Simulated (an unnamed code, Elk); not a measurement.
Do two all-electron codes agree on Ta?

```xyz
1
Lattice="-1.6513 1.6513 1.6513 1.6513 -1.6513 1.6513 1.6513 1.6513 -1.6513" Properties=species:S:1:pos:R:3 pbc="T T T"
Ta    0.0000    0.0000    0.0000
```

The conventional cell has a = 3.303 Å, b = 3.303 Å, c = 3.303 Å, α = 90.00°, β = 90.00°, γ = 90.00°. Ta (atom 1) has 8 Ta at 2.86 Å as nearest neighbours.

The cell is COD entry 1541266, as deposited and not checked against the literature; nothing was relaxed.

No spin–orbit coupling, which matters for the heavy atoms here.

Methods: DFT, PBE, all-electron LAPW, scalar-relativistic (unnamed code); DFT, PBE, all-electron APW+lo, Dirac cores, scalar-relativistic bands (Elk 11.2.3 with local patches).

For LAPW: a Γ-centred 17×17×17 k mesh, Fermi–Dirac smearing of 0.08 eV, basis error target 0.5 meV/atom, no spin polarisation. Elk uses a Γ-centred 12×12×12 k mesh, Fermi–Dirac smearing of 0.0544 eV, R·Kmax = 8 on the mean sphere radius, lmax = 10.

Levels are in eV from the Fermi level of each run, named by the unnamed code's filling and matched by band index.

```json
{"quantity": "third level below zero at Γ (0.000, 0.000, 0.000)", "unnamed code": "-18.814", "Elk": "-18.832", "difference": "-0.018"}
{"quantity": "highest filled level at Γ (0.000, 0.000, 0.000)", "unnamed code": "-7.907", "Elk": "-7.895", "difference": "+0.012"}
{"quantity": "lowest empty level at Γ (0.000, 0.000, 0.000)", "unnamed code": "0.725", "Elk": "0.749", "difference": "+0.024"}
{"quantity": "third level below zero at H (0.500, -0.500, 0.500)", "unnamed code": "-18.796", "Elk": "-18.811", "difference": "-0.015"}
{"quantity": "highest filled level at H (0.500, -0.500, 0.500)", "unnamed code": "-3.809", "Elk": "-3.794", "difference": "+0.015"}
{"quantity": "lowest empty level at H (0.500, -0.500, 0.500)", "unnamed code": "6.829", "Elk": "6.966", "difference": "+0.137"}
{"quantity": "third level below zero at N (0.000, 0.000, 0.500)", "unnamed code": "-18.793", "Elk": "-18.809", "difference": "-0.016"}
{"quantity": "highest filled level at N (0.000, 0.000, 0.500)", "unnamed code": "-1.549", "Elk": "-1.529", "difference": "+0.020"}
{"quantity": "lowest empty level at N (0.000, 0.000, 0.500)", "unnamed code": "1.586", "Elk": "1.608", "difference": "+0.022"}
{"quantity": "third empty level at N (0.000, 0.000, 0.500)", "unnamed code": "4.912", "Elk": "4.996", "difference": "+0.084"}
```

Problem. How closely do the listed levels (all under 8 eV) agree, and where least?

Solution. On average within 36 meV; the largest difference is 137 meV, for the lowest empty level at H (0.500, -0.500, 0.500). Mesh, smearing or basis can differ between the runs, so the differences give a measure of numerical error and don't rank the programs.

Wall-clock: unnamed code, 27 s, on one thread (processor not recorded). The unnamed code was a development build.
